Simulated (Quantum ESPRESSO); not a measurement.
**AlP: equation of state with LDA**

AlP:

```
CELL_PARAMETERS angstrom
0.00000 2.72550 2.72550
2.72550 0.00000 2.72550
2.72550 2.72550 0.00000
ATOMIC_POSITIONS crystal
P 0.75000 0.75000 0.75000
Al 0.00000 0.00000 0.00000
```

| Property | Result |
| --- | --- |
| Program | Quantum ESPRESSO 7.5 |
| Task | equation of state |
| Functional | LDA |
| Potentials or basis | PseudoDojo 0.4.1 SR LDA standard |
| Cutoff | 653 eV |
| Density cutoff | 2612 eV |
| k mesh | 8 × 8 × 8 |
| Occupations | fermi-dirac, width 0.05 eV |
| Spin | no spin polarisation |
| Form of the LDA correlation | PW92 |
| Mixing beta | 0.5 |
| Most SCF iterations | 120 |
| SCF threshold | 4e-10 Ry |

```yaml
Equilibrium_volume: 19.98 Å³/atom
Bulk_modulus: 89 GPa
Pressure_derivative_of_the_bulk_modulus: 4.1
```

Energy against volume, from the lowest point:
| volume (Å³/atom) | energy (meV/atom) |
| --- | --- |
| 19.031 | 13.29 |
| 19.436 | 4.01 |
| 19.841 | 0.00 |
| 20.246 | 0.74 |
| 20.651 | 5.77 |
| 21.056 | 14.65 |
| 21.461 | 27.02 |

All runs of the series together: 43 s on 1 thread of Arm Neoverse V1, on a shared host.

LDA usually gives volumes a few per cent too small. Zero-point motion and thermal expansion aren't in these numbers.
